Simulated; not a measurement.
# Bi2O3: the effect of functional

Crystal: Bi2O3.

```xyz
5
Lattice="3.8535 0.0000 0.0000 -1.9268 3.3372 0.0000 0.0000 0.0000 5.9273" Properties=species:S:1:pos:R:3 pbc="T T T"
Bi    0.0000    2.2248    1.4434
Bi    1.9268    1.1124    4.4839
O     0.0000    0.0000    0.0000
O     0.0000    2.2248    3.7432
O     1.9268    1.1124    2.1841
```

Measurements of this composition are mostly on another form, of space group No. 14.

Alike in all runs:

```yaml
Program: an electronic-structure code
Task: band structure
Potentials_or_basis: built-in PAW
k_mesh: 8 × 8 × 5
Occupations: fermi-dirac, width 0.05 eV
Spin: no spin polarisation
```

| functional | cutoff | gap on the mesh (eV) | pressure (GPa) | largest force (eV/Å) |
| --- | --- | --- | --- | --- |
| LDA | 420 eV (not typed: the program's choice for these potentials) | 1.26 | -4.3 | 0.07 |
| PBE | 420 eV (not typed: the program's choice for these potentials) | 1.31 | 4.7 | 0.18 |
| r2SCAN | 500 eV (not typed: the program's choice for these potentials) | ? | ? | ? |

Q: What does the run with functional r2SCAN give?

A: gap on the mesh 1.65 eV; pressure 0.6 GPa; largest force 0.06 eV/Å.

Caveats: the k mesh misses the band edges, so the gap on the mesh is wider than the one along the path; spin-orbit coupling is left out, which as a rule narrows the gap of such compounds by several tenths of an eV; the PAW data sets come from PBE, with cores solved anew for the run's functional, which leaves a small shift of forces and pressure (some runs).

Wall time of the runs with 5 atoms in the input: PBE band structure, 9.4 s; LDA band structure, 13 s; r2SCAN band structure, 17 s. They ran on one thread of Intel Xeon at 2.3 GHz. Launch command: `dft run input.yaml --threads 1 --pin off --max-ram 3584MiB --backend cpu --events-out ev --progress --plain --runs-dir out`. The times give a sense of scale, and aren't a controlled comparison. The hosts were shared with other jobs. The program was a development build.
